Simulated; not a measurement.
The system is ZrPbO3.

```
Pb Zr O
1.0
     4.20893    0.00000    0.00000
     0.00000    4.20893    0.00000
     0.00000    0.00000    4.20893
Pb Zr O
1 1 3
Direct
  0.50000 0.50000 0.50000
  0.00000 0.00000 0.00000
  0.00000 0.50000 0.00000
  0.00000 0.00000 0.50000
  0.50000 0.00000 0.00000
```

The cell is a database's computed one.

| Property | Result |
| --- | --- |
| Program | unnamed code |
| Task | relaxation of cell and atoms |
| Functional | r2SCAN |
| Potentials or basis | built-in PAW |
| Cutoff | 500 eV (not typed: the program's choice for these potentials) |
| k mesh | 6 × 6 × 6 |
| Occupations | fermi-dirac, width 0.05 eV |
| Spin | no spin polarisation |

At the start: volume 14.91 Å³/atom.

Problem. How do energy, volume and symmetry change on relaxing?

Solution. It ends after 5 steps and the volume is 14.39 Å³/atom (-3.5 %); space group Pm-3m (No. 221, to 0.05 Å).

Step by step:
| step | energy change (eV) | largest force (eV/Å) | volume (Å³) |
| --- | --- | --- | --- |
| 1 | 0.0000 | 0.0000 | 74.56 |
| 2 | -0.0350 | 0.0000 | 70.64 |
| 3 | -0.0478 | 0.0000 | 72.05 |
| 4 | -0.0479 | 0.0000 | 71.97 |
| 5 | -0.0468 | 0.0000 | 71.97 |

Final structure:
```yaml
crystal:
  lattice:
    - [4.15955, 0.00000, 0.00000]
    - [0.00000, 4.15955, 0.00000]
    - [0.00000, 0.00000, 4.15955]
  atoms:
    - { symbol: Pb, position: [0.50000, 0.50000, 0.50000] }
    - { symbol: Zr, position: [0.00000, 0.00000, 0.00000] }
    - { symbol: O, position: [0.00000, 0.50000, 0.00000] }
    - { symbol: O, position: [0.00000, 0.00000, 0.50000] }
    - { symbol: O, position: [0.50000, 0.00000, 0.00000] }
```

Caveat: the plane-wave basis is chosen anew once the cell has moved, so the energies of steps on either side of that aren't comparable; the PAW data sets come from PBE, with cores solved anew for the run's functional, which leaves a small shift of forces and pressure.

The r2SCAN cell relaxation behind this (5 atoms in its input) took 16 s of wall time on 2 threads of Arm Neoverse V1, with a peak memory of 0.52 GiB. Command: `dft run input.yaml --threads 2 --pin off --max-ram 5632MiB --backend cpu --events-out ev --progress --plain --runs-dir out`. The host was shared, so the time is rough. The program was a development build.
